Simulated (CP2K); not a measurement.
## TaS2: equation of state with PBE

The system is TaS2.

```
Ta S
1.0
     3.35000    0.00000    0.00000
    -1.67500    2.90119    0.00000
     0.00000    0.00000    5.86000
Ta S
1 2
Direct
  0.00000 0.00000 0.00000
  0.66667 0.33333 0.75000
  0.33333 0.66667 0.25000
```

```yaml
Program: CP2K 2026.2
Task: equation of state
Functional: PBE
Potentials_or_basis: POTENTIAL_UZH Ta GTH-PBE-q13, S GTH-PBE-q6; TZVP-MOLOPT-PBE-GTH basis
Density_cutoff: 6123 eV
k_mesh: 9 × 9 × 5
Occupations: fermi-dirac, width 0.05 eV
Spin: no spin polarisation
SCF_solver: diagonalisation with k points
Quickstep_method: GPW
EPS_DEFAULT: 1.0E-10
EPS_SCF: 1.0E-6
MAX_SCF: 100
SCF_GUESS: ATOMIC
k_points_reduced_by_the_point_group: yes
Mesh_centred_on_Gamma: yes
CHOLESKY: OFF
EPS_EIGVAL: 1.0E-7
MIXING_METHOD: BROYDEN_MIXING
MIXING_ALPHA: 0.4
NBUFFER: 8
NGRIDS: 4
Basis_sets: Ta TZVP-MOLOPT-PBE-GTH-q13, S TZVP-MOLOPT-PBE-GTH-q6
Potentials: Ta GTH-PBE-q13 of POTENTIAL_UZH, S GTH-PBE-q6 of POTENTIAL_UZH
ADDED_MOS: "[15]"
REL_CUTOFF_Ry: 60 Ry
MIXING_BETA_1/bohr: 1.5 1/bohr
CUTOFF_of_the_grids: 450 Ry
```

The equilibrium volume is 20.12 Å³/atom (rough: see the caveat). The bulk modulus at fixed shape and positions is 125 GPa (rough).

Energy against volume, from the lowest point:
```tsv
volume (Å³/atom)	energy (meV/atom)
17.845	122.69
18.225	82.12
18.605	50.66
18.984	27.45
19.364	11.73
19.744	2.79
20.123	0.00
```

All runs of the series together: 4.7 min on 1 thread of Arm Neoverse V1, with other jobs on the host.

Caveat: the minimum lies near or beyond the end of the volumes run; the cell was scaled at fixed shape and fractional positions, which overstates the stiffness of a crystal with free parameters, most of all of layers and chains; this functional lacks dispersion, which binds the layers, so the pressure and a relaxed spacing across them are unreliable; the basis of atomic orbitals isn't converged, which shifts pressures, moduli and gaps. Spin-orbit coupling is left out, which matters for the levels of Ta.
